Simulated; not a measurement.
**VH: course of a relaxation**

Computed with an electronic-structure code, DFT PBE, scalar-relativistic, plane waves, PAW. (420 eV cutoff, 18×18×18 k-mesh, Gaussian smearing of 0.10 eV, no spin polarisation)

What was changed: relaxed at 1 GPa.

Input:

```yaml
crystal:
  lattice:
    - [0.0, 1.9653177768, 1.9653177768]
    - [1.9653177768, 0.0, 1.9653177768]
    - [1.9653177768, 1.9653177768, 0.0]
  atoms:
    - { symbol: V, position: [0.0, 0.0, 0.0] }
    - { symbol: H, position: [0.5, 0.5, 0.5] }
basis:
  ecutwfc: 420
kpoints:
  mp_grid: { grid: [18, 18, 18] }
hamiltonian:
  xc: pbe
scf:
  occupations: { method: gaussian, width: 0.1 }
output:
  forces: true
  stress: true
  eigenvalues: true
relax:
  adjacent_minimum: "off"
  f_tol: 0.008
  max_steps: 50
  cell: { stress_tol: 0.08, p_target: 1.0 }
```

F is the free energy. Steps run on the plane waves of an earlier cell, but the last one, and at times one on the way, on a freshly chosen basis, so a repeated geometry can differ a little in energy. The relaxation lowers the enthalpy F + PV at the target pressure, so F itself can rise.

Steps:

```csv
step,F − F(1) (eV),largest force component (eV/Å),V (Å³/atom),P (GPa)
1,0.0000,0.000,7.591,1.98
2,-0.0006,0.000,7.637,0.75
3,-0.0006,0.000,7.628,1.00
4,-0.0007,0.000,7.628,1.00
```

Relaxed structure:

```yaml
crystal:
  lattice:
    - [0.00000, 1.96847, 1.96847]
    - [1.96847, 0.00000, 1.96847]
    - [1.96847, 1.96847, 0.00000]
  atoms:
    - { symbol: V, position: [0.00000, 0.00000, 0.00000] }
    - { symbol: H, position: [0.50000, 0.50000, 0.50000] }
```

Symmetry: Fm-3m, No. 225, cubic system. Conventional cell: a = 3.937 Å, b = 3.937 Å, c = 3.937 Å, α = 90.00°, β = 90.00°, γ = 90.00°. V (site symmetry m-3m) has 6 H at 1.97 Å as nearest neighbours. H (site symmetry m-3m) has 6 V at 1.97 Å as nearest neighbours.

The run converged. The run took roughly 15 core-seconds.